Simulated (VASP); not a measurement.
# NbRh under changes of volume

One of the cells (15.690 Å³/atom); the others are scaled copies at fixed shape and fractional positions:

```xyz
2
Lattice="2.8608 0.0000 0.0000 0.0000 2.8608 0.0000 0.0000 0.0000 3.8342" Properties=species:S:1:pos:R:3 pbc="T T T"
Rh    1.4304    1.4304    1.9171
Nb    0.0000    0.0000    0.0000
```

| Property | Result |
| --- | --- |
| Program | VASP 6.6.1 |
| Functional | PBEsol |
| Potentials or basis | VASP PAW PBE potentials, release 64 (Rh_pv, Nb_sv) |
| Cutoff | 520 eV |
| k mesh | 9 × 9 × 7 |
| Occupations | fermi-dirac, width 0.05 eV |
| Spin | no spin polarisation |

```tsv
volume (Å³/atom)	energy over the lowest point (meV/atom)	pressure (GPa)
14.460	36.91	15.7
14.767	12.73	9.4
15.075	0.00	3.8
15.690	4.23	-5.8
15.998	?	?
16.306	41.52	-13.5
```

Q: What does the run at 15.998 Å³/atom give?

A: Energy over the lowest point 19.18 meV/atom; pressure -9.9 GPa.

Worked out: A Birch-Murnaghan fit of order 3 (a polynomial in V^(-2/3)) to the other rows has its minimum at 15.31 Å³/atom with B0 = V·E''(V) = 244 GPa and B' = 4.5 at fixed shape and positions, which overstates the stiffness. It gives 19.19 meV/atom at 15.998 Å³/atom, against the run's 19.18, and -dE/dV = -9.8 GPa, against -9.9.

Energies are extrapolated to zero smearing.

Caveats: the PAW data sets were made with another functional, which shifts forces and pressure a little.

Time and hardware: 6 timed runs behind this (PBEsol equation of state; inputs of 2 atoms) took 33 to 38 s of wall time each (median 37 s), on one MPI rank of AMD EPYC 7R13 (Zen 3). Launch command: `mpirun -np 1 vasp_std > vasp.out`. The hosts were shared, so the times are rough.
